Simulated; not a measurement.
## NaI and KI in the rock salt type

The calculation used DFT PBE+D3(BJ), scalar-relativistic, plane waves, PAW. Settings: cutoff 420 eV, Γ-centred meshes spaced at most about 0.3 Å⁻¹ (2π included), Gaussian smearing. No spin polarisation.

Energies over the elements count from the elements' standard structures at the same level, with no fitted energy shifts.

NaI in the rock salt type (Fm-3m (No. 225); Materials Project, matches COD) has a = 6.359 Å, 32.14 Å³/atom, shortest distance 3.18 Å (Na–I), formation energy -1.311 eV/atom, a gap of 3.79 eV on its mesh:

```yaml
crystal:
  lattice:
    - [0.00000, 3.17957, 3.17957]
    - [3.17957, 0.00000, 3.17957]
    - [3.17957, 3.17957, 0.00000]
  atoms:
    - { symbol: Na, position: [0.00000, 0.00000, 0.00000] }
    - { symbol: I, position: [0.50000, 0.50000, 0.50000] }
```

Problem. Predict cell, gap and energy of KI in the same type.

Solution. KI (Materials Project, matches COD) has a = 7.002 Å, 42.91 Å³/atom, shortest distance 3.50 Å (K–I), formation energy -1.523 eV/atom, a gap of 4.03 eV on its mesh. The volume per atom changes by +33.5 % and the formation energy by -0.212 eV/atom (from unrounded values). The gap widens by 0.24 eV. The covalent radius goes from 1.66 Å (Na) to 2.03 Å (K), a change of +0.37 Å, and the nearest contact of that site goes from 3.18 Å (Na–I) to 3.50 Å (K–I); the electronegativity goes from 0.93 to 0.82.

Space group Fm-3m (No. 225). a = 7.002 Å, b = 7.002 Å, c = 7.002 Å, α = 90.00°, β = 90.00°, γ = 90.00°
```
atom  site  symmetry       x       y       z
   K    4a      m-3m  0.0000  0.0000  0.0000
   I    4b      m-3m  0.5000  0.0000  0.0000
```

Spin–orbit coupling, which can matter for I, is left out. Kohn–Sham gaps at this level usually fall short of measured ones. The missing spin–orbit coupling can work the other way here. A negative formation energy doesn't yet make a cell stable against other compositions.
